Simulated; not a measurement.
**TlNi2S2 (I4/mmm): a single-point run**

The task is a single-point run on TlNi2S2 (I4/mmm). The structure is shown as the input types it.

Program: an electronic-structure code. Level of theory: DFT PBE, scalar-relativistic, plane waves, PAW. These are calculated values, not measurements.

4 further runs of the same task are left out: 4 that didn't finish.

**1. The structure to begin with**

The structure is tetragonal, space group I4/mmm (No. 139). The conventional cell has a = 3.811 Å, b = 3.811 Å, c = 12.913 Å, α = 90.00°, β = 90.00°, γ = 90.00°. Tl (site symmetry 4/mmm) is surrounded by 8 S at 3.38 Å and 8 Ni at 3.75 Å and 4 Tl at 3.81 Å. Ni (site symmetry -4m2) has 4 S at 2.25 Å as nearest neighbours. S (site symmetry 4mm) has 4 Ni at 2.25 Å as nearest neighbours.

As a file:

```cif
data_structure
_symmetry_space_group_name_H-M 'P 1'
_symmetry_Int_Tables_number 1
_cell_length_a 6.9966
_cell_length_b 6.9966
_cell_length_c 6.9966
_cell_angle_alpha 148.389
_cell_angle_beta 148.389
_cell_angle_gamma 45.312
_cell_volume 93.80
loop_
_atom_site_label
_atom_site_type_symbol
_atom_site_fract_x
_atom_site_fract_y
_atom_site_fract_z
_atom_site_occupancy
Tl1 Tl 0.00000 0.00000 0.00000 1
Ni1 Ni 0.75000 0.25000 0.50000 1
Ni2 Ni 0.25000 0.75000 0.50000 1
S1 S 0.34220 0.34220 0.00000 1
S2 S 0.65780 0.65780 0.00000 1
```

**2. Input and run**

input.yaml

```yaml
crystal:
  lattice:
    - [-1.9057182295, 1.9057182295, 6.4567375302]
    - [1.9057182295, -1.9057182295, 6.4567375302]
    - [1.9057182295, 1.9057182295, -6.4567375302]
  atoms:
    - { symbol: Tl, position: [0.0, 0.0, 0.0] }
    - { symbol: Ni, position: [0.75, 0.25, 0.5], spin: 2.0 }
    - { symbol: Ni, position: [0.25, 0.75, 0.5], spin: 2.0 }
    - { symbol: S, position: [0.3422004147, 0.3422004147, 0.0] }
    - { symbol: S, position: [0.6577995853, 0.6577995853, 0.0] }
basis:
  ecutwfc: 420
  ecutrho_ratio: 2
kpoints:
  mp_grid: { grid: [10, 10, 10] }
hamiltonian:
  xc: pbe
scf:
  occupations: { method: gaussian, width: 0.05 }
  max_iter: 75
output:
  forces: true
  stress: true
magnetization:
  spin_polarized: true
```

Started as:

```bash
> dft run input.yaml --threads 4 --pin off --max-ram 7168MiB --backend cpu --events-out ev --progress --plain --runs-dir out
```

Q: Will this input give a usable result? If not, why, and what should change?

The program finished normally, with warnings (cutoff below recommended, seeded moment not kept). Its log warns: «basis.ecutrho_ratio = 2 (ecutrho = 840 eV) is below the records' recommended 1680 eV»

The suspect setting: basis.ecutrho_ratio is 2. The density cutoff must be at least four times the energy cutoff of the waves.

Run again and compare: set basis.ecutrho_ratio to 4.

Cost: of two timed runs behind this (inputs of 5 atoms), the shorter took 24 s of wall time and the longer 56 s, on 4 threads of Arm Neoverse V2. The hosts were shared, so the times are rough. The program was a development build.
